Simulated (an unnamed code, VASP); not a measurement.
## Cross-check of Al36N35F (F_N) between VASP and the unnamed code

Aim: how closely do two programs agree when they are given the same cell, functional and k mesh? The cell is taken from a series of runs on this material, whose earlier steps may have relaxed, scaled, displaced or heated it; both programs get it as it stands.

Program: the unnamed code. Level of theory: plane waves, with VASP 6.6.1 beside it; r2SCAN. Results are calculated unless marked as measured.

## Step 1: The starting structure

The cell holds 72 atoms: 36 Al, 35 N and 1 F. Cell: a = 9.320 Å, b = 9.320 Å, c = 9.956 Å, α = 90.0°, β = 90.0°, γ = 120.0°. It derives from AlN (AlN (P6_3mc)). Nearest the centre at fractional (0.556, 0.444, 0.440): F72 at 1.00 Å, Al18 at 1.87 Å, Al30 at 1.88 Å, Al14 at 1.91 Å, Al17 at 2.32 Å, Al19 at 3.03 Å, N50 at 3.06 Å, N64 at 3.07 Å.

Coordinates:

```
Al N F
1.0
     9.31957    0.00000    0.00000
    -4.65978    8.07098    0.00000
     0.00000    0.00000    9.95648
Al N F
36 35 1
Direct
  0.22404 0.11318 0.25283
  0.11139 0.22082 0.50082
  0.21760 0.10682 0.75445
  0.10936 0.22128 0.00204
  0.22205 0.44436 0.24904
  0.11037 0.55510 0.49938
  0.21847 0.44225 0.75069
  0.11034 0.55497 0.00115
  0.22215 0.77804 0.25179
  0.11144 0.88865 0.50155
  0.22123 0.77659 0.75114
  0.11047 0.88844 0.00276
  0.55513 0.11310 0.25298
  0.44502 0.22654 0.51454
  0.55483 0.10679 0.75427
  0.44246 0.21896 0.99583
  0.56042 0.45319 0.20754
  0.44280 0.54877 0.50695
  0.55275 0.44029 0.74461
  0.44058 0.55777 0.99188
  0.55354 0.77656 0.25194
  0.44312 0.88802 0.50168
  0.55573 0.77937 0.75093
  0.44399 0.88839 0.00304
  0.88800 0.11015 0.25176
  0.77485 0.22115 0.50080
  0.88794 0.11026 0.75099
  0.77769 0.22127 0.00186
  0.88872 0.44454 0.24868
  0.77367 0.55169 0.50549
  0.88910 0.44228 0.75013
  0.78340 0.55801 0.99143
  0.88986 0.77715 0.25167
  0.77705 0.88799 0.50057
  0.88946 0.77949 0.75050
  0.77722 0.88843 0.00171
  0.22311 0.11069 0.44302
  0.11057 0.22159 0.19238
  0.21890 0.10965 0.94405
  0.11019 0.22038 0.69159
  0.22337 0.44371 0.44026
  0.11120 0.55550 0.19178
  0.21774 0.44221 0.93976
  0.11009 0.55424 0.68961
  0.22128 0.77691 0.44186
  0.11266 0.89048 0.19306
  0.22146 0.77740 0.94235
  0.11039 0.88724 0.69192
  0.55252 0.11140 0.44336
  0.44600 0.22511 0.18965
  0.55603 0.10949 0.94393
  0.43895 0.21193 0.70493
  0.43921 0.55834 0.18078
  0.55532 0.44509 0.94349
  0.44214 0.55634 0.69734
  0.55223 0.77442 0.44405
  0.44462 0.89018 0.19346
  0.55622 0.78078 0.94047
  0.44317 0.88712 0.69194
  0.88787 0.11110 0.44201
  0.77744 0.22161 0.19231
  0.88781 0.11029 0.94199
  0.77630 0.22040 0.69143
  0.88526 0.44418 0.43996
  0.78717 0.55918 0.17979
  0.88975 0.44214 0.93919
  0.77975 0.55639 0.69602
  0.88974 0.77640 0.44377
  0.77676 0.88685 0.19284
  0.89015 0.78089 0.93997
  0.77733 0.88851 0.69109
  0.60584 0.53814 0.37456
```

## Step 2: VASP: single point, r2SCAN

A single point takes one fixed geometry, so differences don't come from the geometry; what else differs is listed under the comparison.

Lines of VASP's logs that name or quote its potential files are left out.

File INCAR:

```
SYSTEM = Al36N35F
PREC = Accurate
ENCUT = 580
EDIFF = 1E-06
NELM = 120
ISMEAR = -1
SIGMA = 0.01
LREAL = Auto
ALGO = Normal
METAGGA = R2SCAN
LASPH = .TRUE.
NBANDS = 200
LORBIT = 11
LWAVE = .FALSE.
LCHARG = .FALSE.
ISIF = 2
ISYM = 0
GGA_COMPAT = .FALSE.
EFERMI = MIDGAP
LMIXTAU = .TRUE.
KPAR = 4
```

File POSCAR:

```
Al36N35F
1.0
    9.3195655359      0.0000000860      0.0000000000
   -4.6597828424      8.0709804634      0.0000000000
    0.0000000000      0.0000000000      9.9564777190
Al N F
36 35 1
Direct
    0.2240383989      0.1131831019      0.2528327469
    0.1113931964      0.2208224767      0.5008194222
    0.2176040241      0.1068226389      0.7544479876
    0.1093591451      0.2212787022      0.0020387218
    0.2220486500      0.4443586069      0.2490404833
    0.1103722332      0.5550967219      0.4993828498
    0.2184731899      0.4422496708      0.7506859866
    0.1103433908      0.5549652204      0.0011474761
    0.2221471617      0.7780352621      0.2517861304
    0.1114447655      0.8886507270      0.5015534938
    0.2212286543      0.7765864809      0.7511415259
    0.1104658128      0.8884374662      0.0027551691
    0.5551259277      0.1131047595      0.2529839224
    0.4450173567      0.2265419962      0.5145438391
    0.5548321589      0.1067865675      0.7542672367
    0.4424605085      0.2189557446      0.9958344573
    0.5604155027      0.4531938998      0.2075400164
    0.4428017978      0.5487684890      0.5069503983
    0.5527518870      0.4402947998      0.7446071804
    0.4405794880      0.5577651652      0.9918776740
    0.5535441690      0.7765622930      0.2519446790
    0.4431155477      0.8880176347      0.5016757849
    0.5557344897      0.7793682241      0.7509329001
    0.4439902237      0.8883895600      0.0030369936
    0.8880047753      0.1101531820      0.2517551844
    0.7748509584      0.2211451771      0.5007986761
    0.8879418296      0.1102610191      0.7509850112
    0.7776924103      0.2212685052      0.0018615943
    0.8887244558      0.4445429560      0.2486817188
    0.7736728573      0.5516850835      0.5054875786
    0.8891002871      0.4422780792      0.7501335081
    0.7834021516      0.5580149987      0.9914256593
    0.8898628157      0.7771451816      0.2516735234
    0.7770520263      0.8879864771      0.5005715058
    0.8894618610      0.7794889303      0.7504969174
    0.7772180658      0.8884317210      0.0017062739
    0.2231122963      0.1106933241      0.4430236582
    0.1105653334      0.2215886899      0.1923769984
    0.2188993461      0.1096458694      0.9440538316
    0.1101932529      0.2203783309      0.6915854570
    0.2233703595      0.4437097370      0.4402557393
    0.1112029616      0.5555039489      0.1917820902
    0.2177362713      0.4422104190      0.9397620302
    0.1100902440      0.5542357747      0.6896144213
    0.2212760823      0.7769051129      0.4418586042
    0.1126550889      0.8904820177      0.1930579892
    0.2214641280      0.7773995330      0.9423456530
    0.1103898812      0.8872426097      0.6919162808
    0.5525208934      0.1114003413      0.4433614183
    0.4459978984      0.2251140229      0.1896506508
    0.5560323818      0.1094903477      0.9439306534
    0.4389538311      0.2119323077      0.7049270557
    0.4392108197      0.5583379490      0.1807844627
    0.5553225156      0.4450940985      0.9434885177
    0.4421375497      0.5563442023      0.6973353963
    0.5522319804      0.7744154674      0.4440452945
    0.4446187918      0.8901847070      0.1934606306
    0.5562167592      0.7807812900      0.9404704529
    0.4431660443      0.8871215894      0.6919358491
    0.8878667622      0.1110961351      0.4420103162
    0.7774428689      0.2216132199      0.1923135352
    0.8878140901      0.1102872344      0.9419918415
    0.7763038517      0.2204013450      0.6914268290
    0.8852566033      0.4441774715      0.4399642554
    0.7871748807      0.5591752790      0.1797945353
    0.8897460952      0.4421447956      0.9391916175
    0.7797477649      0.5563915139      0.6960167262
    0.8897421766      0.7764010799      0.4437683313
    0.7767565385      0.8868512722      0.1928363439
    0.8901534141      0.7808924788      0.9399717251
    0.7773274678      0.8885062039      0.6910937603
    0.6058433242      0.5381448111      0.3745586109
```

File KPOINTS:

```
Points of the shifted mesh
8
Reciprocal
 0.2500000000  0.2500000000  0.2500000000 1
 0.2500000000  0.2500000000  0.7500000000 1
 0.2500000000  0.7500000000  0.2500000000 1
 0.2500000000  0.7500000000  0.7500000000 1
 0.7500000000  0.2500000000  0.2500000000 1
 0.7500000000  0.2500000000  0.7500000000 1
 0.7500000000  0.7500000000  0.2500000000 1
 0.7500000000  0.7500000000  0.7500000000 1
```

PAW data sets: Al, N and F (PBE family, release 64).

Started as:

```console
> mpirun -np 8 vasp_std
```

Numbers of over 12 decimals in the logs are rounded to 6 here.

Output:

```text
[banner, memory and clock lines left out]
running    8 mpi-ranks, on    1 nodes
[...]
|                                                                             |
|           W    W    AA    RRRRR   N    N  II  N    N   GGGG   !!!           |
|           W    W   A  A   R    R  NN   N  II  NN   N  G    G  !!!           |
|           W    W  A    A  R    R  N N  N  II  N N  N  G       !!!           |
|           W WW W  AAAAAA  RRRRR   N  N N  II  N  N N  G  GGG   !            |
|           WW  WW  A    A  R   R   N   NN  II  N   NN  G    G                |
|           W    W  A    A  R    R  N    N  II  N    N   GGGG   !!!           |
|                                                                             |
|     For optimal performance we recommend to set                             |
|       NCORE = 2 up to number-of-cores-per-socket                            |
|     NCORE specifies how many cores store one orbital (NPAR=cpu/NCORE).      |
|     This setting can greatly improve the performance of VASP for DFT.       |
[...]
|               ----> ADVICE to this user running VASP <----                  |
|                                                                             |
|     You enforced a specific xc type in the INCAR file but a different       |
|     [... a line on the potential file left out ...]
|     I HOPE YOU KNOW WHAT YOU ARE DOING!                                     |
|                                                                             |

 LDA part: xc-table for (None), standard interpolation
 POSCAR, INCAR and KPOINTS ok, starting setup
[...]
entering main loop
       N       E                     dE             d eps       ncg     rms          rms(c)
DAV:   1     0.117802604273E+04    0.11780E+04   -0.14946E+05  3200   0.149E+03
DAV:   2    -0.690616711047E+03   -0.18686E+04   -0.17820E+04  3984   0.299E+02
DAV:   3    -0.837979582031E+03   -0.14736E+03   -0.14621E+03  3912   0.902E+01
DAV:   4    -0.840238023967E+03   -0.22584E+01   -0.22515E+01  3816   0.117E+01
[...]
DAV:  23    -0.683983617508E+03   -0.33047E-04   -0.11994E-05  3376   0.124E-02    0.123E-02
DAV:  24    -0.683983619127E+03   -0.16187E-05   -0.98419E-07  2384   0.346E-03    0.547E-03
DAV:  25    -0.683983619413E+03   -0.28603E-06   -0.54755E-07  1928   0.190E-03
   1 F= -.68398362E+03 E0= -.68398362E+03  d E =0.000000E+00
```

Hardware: 8 MPI ranks of Intel Xeon 6975P-C (Granite Rapids), shared host.

OUTCAR, selected parts (step 2):

```text
 POSITION                                       TOTAL-FORCE (eV/Angst)
 -----------------------------------------------------------------------------------
      1.56053      0.91350      2.51732         0.029918     -0.018450     -0.034564
      0.00915      1.78225      4.98640        -0.037617      0.026600     -0.012198
      1.53020      0.86216      7.51164         0.017817     -0.015147     -0.006063
     -0.01193      1.78594      0.02030        -0.031037      0.012145     -0.012105
     -0.00122      3.58641      2.47957         0.028022     -0.003219     -0.027850
     -1.55801      4.48017      4.97209        -0.023501      0.008623     -0.031806
     -0.02471      3.56939      7.47419         0.023264     -0.015713     -0.025998
     -1.55766      4.47911      0.01142        -0.028404      0.015819     -0.011103
     -1.55516      6.27951      2.50690         0.025040     -0.016528     -0.016651
     -3.10230      7.17228      4.99371         0.023937     -0.030240      0.029254
     -1.55697      6.26781      7.47872         0.027730     -0.020753     -0.022583
     -3.11043      7.17056      0.02743        -0.027312      0.014533     -0.010588
      4.64649      0.91287      2.51883         0.029176     -0.024076     -0.015599
      3.09173      1.82842      5.12304         0.002938     -0.059657      0.002174
[...]
-----------------------------------------------------------------------------------
    total drift:                               -0.002040      0.003560      0.108300

  FREE ENERGIE OF THE ION-ELECTRON SYSTEM (eV)
  ---------------------------------------------------
  free  energy   TOTEN  =      -683.9836194126 eV

  energy  without entropy=     -683.9836194126  energy(sigma->0) =     -683.98361941
```

The run ends at a pressure of 1.10 GPa, with forces up to 0.079 eV/Å.

## Step 3: unnamed code: single point, r2SCAN

The unnamed code runs on its PAW soft_1 files.

The same cell, functional, mesh and smearing now go to the unnamed code.

File input.yaml:

```yaml
crystal:
  checkpoint: "../q0.relax.run"
  host: checkpoint
basis:
  ecutwfc: 500
  xc_grid: 2
hamiltonian:
  xc: r2scan
  pseudopotentials: { kind: paw, paw: { folder: soft_1 } }
kpoints:
  mp_grid: { grid: [2, 2, 2], shift: [0.5, 0.5, 0.5] }
scf:
  occupations: { method: fermi_dirac, width: 0.01 }
  max_iter: 80
output:
  forces: true
  eigenvalues: true
  charged_corrections:
    epsilon: [4.49, 4.49, 4.72]
    static_epsilon: [8.15, 8.15, 9.65]
    defect_position: [0.555556, 0.444444, 0.440398]
  eigenstates: { localisation: true }
  populations: true
  band_densities: [{ bands: [v1, v1] }, { bands: [c1, c1] }]
  write_density: true
  write_potential: true
  volumetric_format: npy
checkpoint:
  read: "../q0.relax.run"
  write: "../q0.point.run"
  compress: false
  write_wavefunctions: false
  write_every: 100000
```

Started as:

```console
> dft run input.yaml --threads 4 --pin off --max-ram 7536MiB --backend cpu --events-out ev --progress --plain --runs-dir out
```

Output:

```text
crystal.checkpoint: the structure is that of <dir>, a `relax` run, at its step 16: its result, under r2scan at a charge of 0 e; 72 atoms read, 0 with a starting moment; crystal.structure_sha256 for this input is
Engine: dft, aarch64-unknown-linux-gnu
Pseudopotentials: kind: paw
Pseudopotential: Al, paw, valence charge 3, recommended cutoff 500 eV (meta_gga), soft_1/Al.paw
Pseudopotential: N, paw, valence charge 5, recommended cutoff 500 eV (meta_gga), soft_1/N.paw
Pseudopotential: F, paw, valence charge 7, recommended cutoff 500 eV (meta_gga), soft_1/F.paw
Functional definition: r2SCAN
  parameter k0 = 0.174
  parameter k1 = 0.065
  parameter a1 = 4.9479
  exchange = r2scan_x(k0 = k0, k1 = k1, a1 = a1)
  correlation = r2scan_c
Crystal: 72 atoms, lattice volume = 748.907 Å³
Basis set: ecut = 500 eV, 18913 PW (Γ), exchange–correlation on 144×144×150 points (8 copies of the dense FFT grid, shifted against one another)
Bands: 217, of which v1, the nominal top of the filled ones, is band 145 counted from 1 (144 counted from 0)
Symmetry: 1 space group operations
Space group: P1 (ITA 1), of the structure as read, at distance tolerance 9.1e-5 Å
k-points: 4 of 8 (time reversal used)
Non-local potential: Al, projectors of the file, l = 0: 2, l = 1: 2, l = 2: 1
Non-local potential: N, projectors of the file, l = 0: 2, l = 1: 2, l = 2: 1
Non-local potential: F, projectors of the file, l = 0: 2, l = 1: 2, l = 2: 1
PAW form: soft (Blöchl's): semilocal exchange-correlation on the pseudo side does not see the compensation charge
PAW frozen core: Al, regenerated for the run's functional (the file was generated under x = pbe(κ = 0.804, μ = 0.219515), c = pbe(β = 0.066725))
PAW frozen core: N, regenerated for the run's functional (the file was generated under x = pbe(κ = 0.804, μ = 0.219515), c = pbe(β = 0.066725))
PAW frozen core: F, regenerated for the run's functional (the file was generated under x = pbe(κ = 0.804, μ = 0.219515), c = pbe(β = 0.066725))
PAW one-centre angular grid: Al, 302 points (default); XC on 160 Gauss nodes
PAW one-centre angular grid: N, 302 points (default); XC on 160 Gauss nodes
PAW one-centre angular grid: F, 302 points (default); XC on 160 Gauss nodes
Initial density: read from a saved state, or passed on in memory by an earlier SCF of this step, an earlier step, the calling program or the single point that the run made first
Stability of the state it starts from, as read at its close in the unpolarized treatment: not read negative (Ritz values of 1 − χ₀K, real part plus size of imaginary part, from 0.98 to 1.4, by its mixing steps under no symmetry)
Initial wavefunctions: pseudopotential atomic-orbital guess — the wavefunctions supplied were not used: k-point sampling differs
Functional: x = r2scan, c = r2scan; τ floored in thin density (d = 2e-4 eV/Å³)
iter 1 solved again at ethr=4.90e-6 eV; its pass at ethr=3.10e-3 eV (dr2=1.42e-2 eV) is discarded
SCF iter   1: F=—  HF=-33845.442668 eV  |F-HF|=—  |Δ(HF+E_count)|=         —  Δρ=1.52e-3  dr2=1.25e-2  dr2_τ=8.98e-4  ethr=4.90e-6  ⟨swp⟩=9.5  Hψ=6345  notcnv=0  defer=3
preconditioner: auto → Resta (q_TF=auto, 2.329 Å⁻¹)  ε∞=3.7  [insulator: Δε(μ)=2.832 eV  Ē_g=14.142 eV  σ=0.010 eV  W_gap=1.00  n_scr=156 (ndim 8)  ℏωp=23.0 eV  f_vac=0.000  D(μ)=0.00/eV (n_scr^D=0)  ε∞_Penn≈3.7]
SCF iter   2: F=—  HF=-33845.441514 eV  |F-HF|=—  |Δ(HF+E_count)|=   1.15e-3  Δρ=7.28e-4  dr2=1.88e-3  dr2_τ=2.27e-4  ethr=4.30e-6  ⟨swp⟩=3.0  Hψ=1638  notcnv=0  defer=130
SCF iter   3: F=—  HF=-33845.441975 eV  |F-HF|=—  |Δ(HF+E_count)|=   4.61e-4  Δρ=2.84e-4  dr2=3.64e-4  dr2_τ=2.39e-5  ethr=6.48e-7  ⟨swp⟩=2.0  Hψ=739  notcnv=0  defer=130
SCF iter   4: F=—  HF=-33845.442110 eV  |F-HF|=—  |Δ(HF+E_count)|=   1.35e-4  Δρ=3.97e-5  dr2=1.10e-5  dr2_τ=1.35e-6  ethr=1.25e-7  ⟨swp⟩=3.0  Hψ=1311  notcnv=0  defer=130
SCF iter   5: F=—  HF=-33845.441617 eV  |F-HF|=—  |Δ(HF+E_count)|=   4.94e-4  Δρ=1.77e-5  dr2=1.98e-6  dr2_τ=3.20e-7  ethr=3.79e-9  ⟨swp⟩=2.0  Hψ=1293  notcnv=0  defer=130
SCF iter   6: F=-33845.441616 eV  HF=-33845.441616 eV  |F-HF|=8.51e-9  |Δ(HF+E_count)|=   4.24e-8  Δρ=2.84e-6  dr2=4.41e-8  dr2_τ=4.64e-9  ethr=3.45e-11  ⟨swp⟩=14.5  Hψ=6094  notcnv=0
SCF 1 converged in 6 iterations: F = -33845.441616 eV  dr2 = 4.41e-8
  greatest PAW one-centre occupation: 0.938 electrons in one spin orbital (limit 2), on the F atom at site 34 (counted from 0), in its partial waves of l = 0
SCF converged after 6 iterations
Free energy (F): -33845.441616 eV
Harris-Foulkes:  -33845.441616 eV  (|F-HF|=8.51e-9)
Internal energy: -33845.441616 eV  (E = F + TS)
E sigma→0 (E₀):  -33845.441616 eV
Fermi energy:    10.583386 eV
--- Per-component energies (eV) ---
  E_band       = 381.943784
  E_kinetic    = 5757.763523
  E_local      = -8112.842726  (includes V_loc(G=0)·N_el)
  E_nonlocal   = 1622.155258
[...]
k-point 1: bands = [... 141 lower, 6.5626, 6.5792, 6.6903, 9.1631, 12.0214, 12.3752, 12.8897, 12.9379, ... 68 higher]
  k-point 2: bands = [... 141 lower, 6.4688, 6.6270, 6.7139, 9.0746, 12.0085, 12.4285, 12.6145, 12.8078, ... 68 higher]
  k-point 3: bands = [... 141 lower, 6.4669, 6.6277, 6.7088, 9.0767, 12.0024, 12.3574, 12.6414, 12.9600, ... 68 higher]
--- Löwdin populations: 72 sites ---
  site symbol       q [e]
     0     Al      1.8613
     1     Al      1.8701
     2      N      6.0549
     3      N      6.0699
     4     Al      1.8601
     5     Al      1.8591
     6      N      6.0758
     7      N      6.0670
     8     Al      1.8629
     9     Al      1.8646
    10      N      6.0555
    11      N      6.0701
    12     Al      1.8618
    13     Al      1.8617
    14      N      6.0755
    15      N      6.0696
    16     Al      1.8646
    17     Al      1.8700
    18      N      6.0720
    19      N      6.0681
    20     Al      1.8592
    21     Al      1.8615
    22      N      6.0638
    23      N      6.0734
[...]
64     Al      1.8598
    65     Al      1.8759
    66      N      6.0629
    67      N      6.0641
    68     Al      1.8613
    69     Al      1.8592
    70      N      6.0748
    71      N      6.0706
  spilling = 0.008450 (of n_electrons = 290.000000)
--- Band densities, each state counted as filled ---
  window                                       electrons  max residual (eV)  cut levels
  bands: [v1, v1]                               2.000000             3.4e-9           0
  bands: [c1, c1]                               2.000000             9.4e-5           0
```

The job ended after 80 s (4 threads of Arm Neoverse V1, shared host; peak memory 3.9 GiB).

In the SCF lines HF is the Harris–Foulkes energy and dr2 the Hartree energy of the density residual, in eV; the loop may stop once dr2 is under the threshold and the program's other checks hold. Hψ counts applications of the Hamiltonian.

## Step 4: Side by side

Known differences besides the potentials themselves: VASP keeps PBE cores, the unnamed code makes them for the functional; the cutoff is 500 eV in the unnamed code and 580 eV in VASP (PREC = Accurate, projectors in real space). Total energies have different zeros and are not compared.

The two programs side by side:

```
              quantity  unnamed  VASP  difference
gap on the k mesh (eV)   2.837  2.845      -0.008
```

Forces on 10 of the 72 atoms, those with the largest forces and the largest differences (eV/Å; atoms numbered as in POSCAR):

```csv
atom,"unnamed code x, y, z","VASP x, y, z"
Al14,"0.003, -0.049, -0.010","0.003, -0.060, 0.002"
Al18,"-0.037, 0.046, -0.042","-0.030, 0.051, -0.053"
Al19,"0.036, -0.004, 0.023","0.035, -0.001, 0.039"
Al30,"0.033, 0.023, 0.019","0.022, 0.028, -0.003"
N37,"0.032, 0.045, 0.031","0.031, 0.046, 0.031"
N52,"-0.035, 0.051, -0.013","-0.035, 0.058, -0.015"
N53,"-0.052, 0.029, -0.011","-0.057, 0.033, -0.012"
N63,"-0.048, 0.024, 0.022","-0.050, 0.023, 0.022"
N64,"0.044, -0.030, 0.028","0.050, -0.036, 0.020"
F72,"-0.036, -0.022, -0.035","-0.035, -0.023, -0.017"
```

The forces differ by 4.6 meV/Å r.m.s., which is 17.1 % of the r.m.s. force of 0.027 eV/Å (both taken over all components). A gap on the mesh is an upper bound, since the band edges may lie between its points.

## Step 5: Outcome

| Property | Result |
| --- | --- |
| difference in gap on the k mesh (single point, r2SCAN) | -0.0077 eV |

What this shows: The difference in gap on the k mesh is -0.0077 eV (single point, r2SCAN), within the 0.08 eV picked in this series as the mark of a large difference. How closely two codes agree says nothing of how well the functional describes the real material.

[Lines on the potential files, build, host, timing and source positions are cut from VASP's logs without a mark.]

[Logs are printed without paths, hosts, clocks, repeated set-up lines and the standing remarks that a program may print on its own settings, such as how far it seeks lower states.]

[Hosts, paths, dates, database ids (printed as entryN), source tags and the programs' standing remarks are cut or masked in the printed files.]

[VASP runs that did not converge can be left out without a line of their own.]
